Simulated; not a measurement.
# LiAg (Pm-3m): a single-point run

Wanted: a converged single-point run for LiAg (Pm-3m), and a check of what comes out. The structure is shown as the input types it.

Program: an electronic-structure code. Level of theory: DFT PBE, scalar-relativistic, plane waves, PAW. These are calculated values, not measurements.

**1. The starting structure**

The structure is cubic, space group Pm-3m (No. 221). Conventional cell: a = 3.169 Å, b = 3.169 Å, c = 3.169 Å, α = 90.00°, β = 90.00°, γ = 90.00°. Li (site symmetry m-3m) is surrounded by 8 Ag at 2.74 Å. Around Ag (site symmetry m-3m) lie 8 Li at 2.74 Å.

Coordinates:

```
CELL_PARAMETERS angstrom
3.16947 0.00000 0.00000
0.00000 3.16947 0.00000
0.00000 0.00000 3.16947
ATOMIC_POSITIONS crystal
Li 0.00000 0.00000 0.00000
Ag 0.50000 0.50000 0.50000
```

**2. The run**

Input file input.yaml:

```yaml
crystal:
  lattice:
    - [3.1694690294, 0.0, 0.0]
    - [0.0, 3.1694690294, 0.0]
    - [0.0, 0.0, 3.1694690294]
  atoms:
    - { symbol: Li, position: [0.0, 0.0, 0.0] }
    - { symbol: Ag, position: [0.5, 0.5, 0.5] }
basis:
  ecutwfc: 420
  ecutrho_ratio: 4
kpoints:
  mp_grid: { grid: [1, 1, 1] }
hamiltonian:
  xc: pbe
scf:
  occupations: { method: gaussian, width: 0.05 }
  max_iter: 80
output:
  forces: true
  stress: true
```

The run is started by

```console
$ dft run input.yaml --threads 2 --pin off --max-ram 2662MiB --backend cpu --events-out ev --progress --plain --runs-dir out
```

What happens when this is run?

The program finished normally. That alone doesn't make the input a sound one.

Look at the input: kpoints.mp_grid.grid is [1, 1, 1]. Band dispersion is ignored when only one k-point is used.

The test: set kpoints.mp_grid.grid to [10, 10, 10].

Of two timed runs behind this (inputs of 2 atoms), the shorter took 0.32 s of wall time and the longer 0.95 s, on 2 threads of Arm Neoverse V1. For example: PBE single point, 0.95 s. The hosts were shared, so the times are rough. The program was a development build.
